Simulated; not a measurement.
# How well defined is a computed U? CeThO4 by linear response

Space group P4/mmm (No. 123). a = 3.921 Å, b = 3.921 Å, c = 5.541 Å, α = 90.00°, β = 90.00°, γ = 90.00°
| atom | site | symmetry | x | y | z |
| --- | --- | --- | --- | --- | --- |
| Ce | 1d | 4/mmm | 0.5000 | 0.5000 | 0.5000 |
| O | 4i | 2mm. | 0.0000 | 0.5000 | 0.7463 |
| Th | 1a | 4/mmm | 0.0000 | 0.0000 | 0.0000 |

Plane waves and PAW, scalar-relativistic (no spin–orbit coupling), 6×6×4 k-mesh, space group P4/mmm; spin: none. U acts on the Ce 4f, Th 5f shell and is computed by perturbation theory on the q mesh given, once or until it repeats.

**Question.** Which U does each protocol give?

**Answer.** 
```csv
functional,mode,start,q mesh,projectors,cutoff (eV),U (eV),occupation in the last response cycle,gap with U
PBE,one shot,U = 0,2×2×2,all electron orthogonalised atomic,420,"Ce 4f: 6.23, Th 5f: 2.79","Ce 4f: 0.98, Th 5f: 0.75",2.11 eV
PBE,self-consistent,Ce 5 eV,2×2×2,all electron orthogonalised atomic,420,"Ce 4f: 5.78, Th 5f: 2.57","Ce 4f: 0.68, Th 5f: 0.63",2.11 eV
r2SCAN,one shot,Ce 5 eV,2×2×2,all electron orthogonalised atomic,500,"Ce 4f: 5.82, Th 5f: 2.76","Ce 4f: 0.66, Th 5f: 0.72",2.46 eV
PBE,one shot,U = 0,2×2×2,atomic,420,"Ce 4f: 4.90, Th 5f: 1.53","Ce 4f: 1.27, Th 5f: 1.47",1.75 eV
```

U is the difference of the inverse responses of the shell's occupation to a shift of its level, χ0⁻¹ − χ⁻¹. For the run that gives 4.90 eV: 1/(-0.6814) − 1/(-0.1569) = -1.47 + 6.37 = 4.90 eV. χ0 is the response at fixed potentials; the self-consistent χ is smaller in size, because the electrons' repulsion opposes the change. With all else alike, changing the projectors from all electron orthogonalised atomic to atomic moves U on Ce 4f by -1.33 eV. With all else alike, changing the projectors from all electron orthogonalised atomic to atomic moves U on Th 5f by -1.26 eV. The values for Ce 4f spread over 1.3 eV, so a U holds for its own projectors and protocol alone. Of 5 runs of this kind 1 is left out: 1 is in doubt (a U out of range, a response too weak to invert, a state that may not be the lowest or a known fault).

Caveats: its cell was relaxed in this study with PBE, without a dispersion term; the q mesh wasn't varied; the structure was taken from the Materials Project database, whose cells are computed, and wasn't matched to a measured crystal.

Time and hardware: 4 timed runs behind this (inputs of 6 atoms) took 37 s to 2.2 min of wall time each, on 8 threads of Arm Neoverse V1. Launch command: `dft run input.yaml --threads 8 --pin off --max-ram 12288MiB --backend cpu --events-out ev --progress --plain --runs-dir out`. The hosts were shared, and the program was a development build.
